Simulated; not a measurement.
# Straining HfSiSe

All numbers below come from DFT PBEsol, scalar-relativistic, plane waves, PAW. Run with 420 eV cutoff, 10×10×4 k-mesh, Gaussian smearing of 0.10 eV, no spin polarisation.

Starting point, cell and atoms relaxed:

```yaml
crystal:
  lattice:
    - [3.57273, 0.00000, 0.00000]
    - [0.00000, 3.57273, 0.00000]
    - [0.00000, 0.00000, 8.27397]
  atoms:
    - { symbol: Hf, position: [0.00000, 0.50000, 0.25522] }
    - { symbol: Hf, position: [0.50000, 0.00000, 0.74478] }
    - { symbol: Si, position: [0.00000, 0.00000, 0.00000] }
    - { symbol: Si, position: [0.50000, 0.50000, 0.00000] }
    - { symbol: Se, position: [0.00000, 0.50000, 0.62088] }
    - { symbol: Se, position: [0.50000, 0.00000, 0.37912] }
```

Deformation: shear that moves c along a by the strain times its height over the a-b plane, the cell held and the atoms relaxed, all within the symmetry that the strain leaves. Energies are extrapolated to zero smearing.

Spin–orbit coupling is left out, which can shift energies with elements as heavy as these.

```tsv
strain (%)	ΔE (meV/atom)	a (Å)	b (Å)	c (Å)
+0.0	0.0	3.573	3.573	8.274
+2.0	2.2	3.573	3.573	8.276
+4.0	8.7	3.573	3.573	8.281
+6.0	19.5	3.573	3.573	8.289
+8.0	34.5	3.573	3.573	8.300
+12.0	77.0	3.573	3.573	8.333
```

What stiffness (1/V) d²E/dε² at zero strain does a cubic fit over all points give?

A cubic fit gives (1/V) d²E/dε² = 101 GPa at zero strain (the shear constant for this plane and direction).

Wall time of the runs with 6 atoms in the input, where recorded: PBEsol single point, 23 s on one thread of Arm Neoverse V2; PBEsol relaxation (5 runs), 91 s to 2.2 min each on one thread of Intel Xeon 6975P-C (Granite Rapids). The times give a sense of scale, and aren't a controlled comparison. The hosts were shared, and the program was a development build.
